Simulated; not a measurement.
# Point defect: H interstitial in ZnSnO3

Method: DFT PBE, scalar-relativistic, plane waves, PAW. (420 eV cutoff, 2×2×2 k-mesh, shifted by half a step, Gaussian smearing of 0.01 eV, collinear spin in charge 0 alone)

Host crystal, relaxed:

```
Zn Sn O
1.0
     2.67114    1.54219    4.73664
    -2.67114    1.54219    4.73664
     0.00000   -3.08437    4.73664
Zn Sn O
2 2 6
Direct
  0.28340 0.28340 0.28340
  0.78340 0.78340 0.78340
  0.00186 0.00186 0.00186
  0.50186 0.50186 0.50186
  0.89330 0.21338 0.60666
  0.60666 0.89330 0.21338
  0.21338 0.60666 0.89330
  0.10666 0.71338 0.39330
  0.71338 0.39330 0.10666
  0.39330 0.10666 0.71338
```

Supercell of 40 atoms, rows in host cell vectors: -1 1 1; 1 -1 1; 1 1 -1. Atoms relax at the host's cell, keeping the symmetry that the supercell leaves at the site. The cell is small, so energies carry finite-size errors of tenths of an eV. The host's Kohn–Sham gap is 1.10 eV. Atoms are taken from and returned to the elements' standard states. Charged cells are corrected for image charges with the computed static dielectric tensor (mean 18.5) and aligned with the host's potential at far atoms (alignment terms reach 0.12 eV; the program doubts the alignment in some charges, where it is up to 0.12 eV). No band-filling term is added, and the Fermi level counts from the host's valence band top.

Defect: H interstitial at (0.125, 0.125, 0.167) of the host cell.

Task: What is the formation energy of the neutral defect?

Result: 2.71 eV.

Task: Does the neutral defect carry a moment, and how do its surroundings relax?

Result: It changes the cell's moment by 1.00 μB. The nearest neighbours before are 1 Sn at 1.95 Å, 1 O at 1.97 Å, 1 O at 2.06 Å, 1 Zn at 2.06 Å, 1 O at 2.17 Å, 1 O at 2.28 Å; after relaxation the atoms near the site are 1 Zn at 1.81 Å, 1 Sn at 2.21 Å, 4 O at 2.27 Å, 2 O at 2.28 Å; the largest move is 0.30 Å.

Task: Charges +1, 0, -1 were computed. Which is stable where in the gap?

Result: Among the charges computed the stable one is +1 at the valence band top and stays so across the gap. In charge -1 the extra carrier would gain by moving to a band edge of the host, so it isn't bound in the gap. Other sites of the defect weren't tried. Levels between neighbouring charges: (+1/0) 4.23 eV, (0/-1) 1.59 eV.

Time and hardware: 8 of the runs behind this (inputs of 2 to 41 atoms) took 4.1 s to 6.4 min of wall time each (median 26 s), on 1 to 4 threads of Arm Neoverse V2 or Intel Xeon Platinum 8375C (Ice Lake), where recorded. Of these: PBE single point (40 atoms), 13 s on 4 threads; PBE relaxation (3 runs, 41 atoms), 3.7 to 6.4 min each on 4 threads. Launch command of the longest: `dft run input.yaml --threads 4 --pin off --max-ram 10240MiB --backend cpu --events-out ev --progress --plain --runs-dir out`. The times give a sense of scale, and aren't a controlled comparison. Some machines were shared with other jobs. The program was a development build.
